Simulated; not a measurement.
CsAu: single point with PBE

Crystal: CsAu.

```
CELL_PARAMETERS angstrom
4.25800 0.00000 0.00000
0.00000 4.25800 0.00000
0.00000 0.00000 4.25800
ATOMIC_POSITIONS crystal
Au 0.00000 0.00000 0.00000
Cs 0.50000 0.50000 0.50000
```

```json
{
  "Program": "unnamed code",
  "Task": "single point",
  "Functional": "PBE",
  "Potentials or basis": "all-electron LAPW, scalar-relativistic",
  "Cutoff": "123 eV (chosen from the basis error)",
  "Basis error allowed": "0.001 eV/atom",
  "k mesh": "6 × 6 × 6",
  "Occupations": "fermi-dirac, width 0.05 eV",
  "Spin": "no spin polarisation"
}
```

```yaml
Pressure: 1.0 GPa
Band_gap_on_the_k_mesh: 0.97 eV, indirect (least direct gap 1.58 eV)
Loewdin_charges: Au -0.60; Cs +0.69 e
```

Levels at points of the mesh, in eV from the valence-band top:
| k point | band 28 | band 29 | band 30 | band 31 | band 32 | band 33 |
| --- | --- | --- | --- | --- | --- | --- |
| (0.00, 0.00, 0.00) | -2.11 | -2.11 | -2.11 | 4.04 | 4.04 | 6.49 |
| (0.00, 0.00, -0.50) | -2.09 | -2.07 | -0.89 | 0.97 | 4.02 | 4.48 |
| (0.00, -0.50, -0.50) | -2.27 | -1.88 | -1.15 | 3.55 | 3.55 | 4.49 |
| (-0.50, -0.50, -0.50) | -1.87 | -1.87 | 0.00 | 1.58 | 1.58 | 1.58 |

Wall time 16 s on 1 thread of Intel(R) Xeon(R) Processor @ 2.50GHz (Skylake/Cascade Lake) (shared host), peak memory 0.31 GiB.

Caveat: spin-orbit coupling is left out, which moves the levels of the heavy elements. A k mesh can miss the band edges.
